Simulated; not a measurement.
## CuI, space group P6_3mc: a calculation of the dielectric tensor and Born charges, step by step

Program: an electronic-structure code through its Python package.

Input file `cui.xyz`:
```text
4
Lattice="4.31 0.0 0.0 -2.155 3.73256949 0.0 0.0 0.0 7.09" Properties=species:S:1:pos:R:3 pbc="T T T"
Cu   -0.00000000    2.48837966    0.00000000
Cu    2.15500000    1.24418983    3.54500000
I    -0.00000000    2.48837966    2.72965000
I     2.15500000    1.24418983    6.27465000
```

The cells in order, each with its output:

In [1]:
```python
import dft as az
import numpy as np
```

In [2]:
```python
cell = az.Crystal.from_extxyz('cui.xyz')
```

In [3]:
```python
[site.symbol for site in cell.resolved().sites]
```
Out [3]:
```text
['Cu', 'Cu', 'I', 'I']
```

In [4]:
```python
# an insulator: whole occupations
setup = cell.calculation()
setup = setup.functional(az.Functional.LDA)
setup = setup.basis(420)
setup = setup.kpoints(mesh=(6, 6, 4), center='gamma').occupations('fixed')
setup = setup.dielectric()
done = setup.run()
response = done.dielectric
eps = np.asarray(response.eps_inf)
```

In [5]:
```python
print(f'mean eps_inf {np.trace(eps) / 3:.3f}, fraction of exact exchange 1/eps = {3 / np.trace(eps):.3f}')
print(np.array2string(eps, precision=3, suppress_small=True))
for index, (site, z) in enumerate(zip(done.lattice.sites, response.zstar_e)):
    print('Born charge tensor of', site.symbol, index)
    print(np.round(z, 3) + 0.0)
print(f'charge neutrality missed by {response.zstar_sum_residual_pre_e:.4f} e before the sum rule')
```
```text
mean eps_inf 6.468, fraction of exact exchange 1/eps = 0.155
[[ 6.536  0.    -0.   ]
 [ 0.     6.536 -0.   ]
 [-0.     0.     6.332]]
Born charge tensor of Cu 0
[[1.082 0.    0.   ]
 [0.    1.082 0.   ]
 [0.    0.    1.164]]
Born charge tensor of Cu 1
[[1.082 0.    0.   ]
 [0.    1.082 0.   ]
 [0.    0.    1.164]]
Born charge tensor of I 2
[[-1.082  0.     0.   ]
 [ 0.    -1.082  0.   ]
 [ 0.     0.    -1.164]]
Born charge tensor of I 3
[[-1.082  0.     0.   ]
 [ 0.    -1.082  0.   ]
 [ 0.     0.    -1.164]]
charge neutrality missed by 0.0022 e before the sum rule
```

Reading the output:
- The run is spin-unpolarised.
- With fixed filling the reported Fermi level is the top filled level among the k-points of the SCF.
- Averages over directions belong to no single polarisation, least of all in layered crystals.
- Pressure is positive in compression.
- Without a Hubbard U or exact exchange, semilocal functionals often make such 3d compounds metallic or too weakly gapped.
- The structure is a deposited one; some such entries were measured under pressure or heat, so a shift against it needn't be the functional's error alone.
- This is the electronic (clamped-ion) response; a semilocal gap that is too small tends to raise it. The typed mesh is that of the SCF; the response is solved on denser meshes that the run picks.
- The whole script took 9.6 min on 1 thread of Arm Neoverse N1 (shared host), peak memory 1.3 GiB.
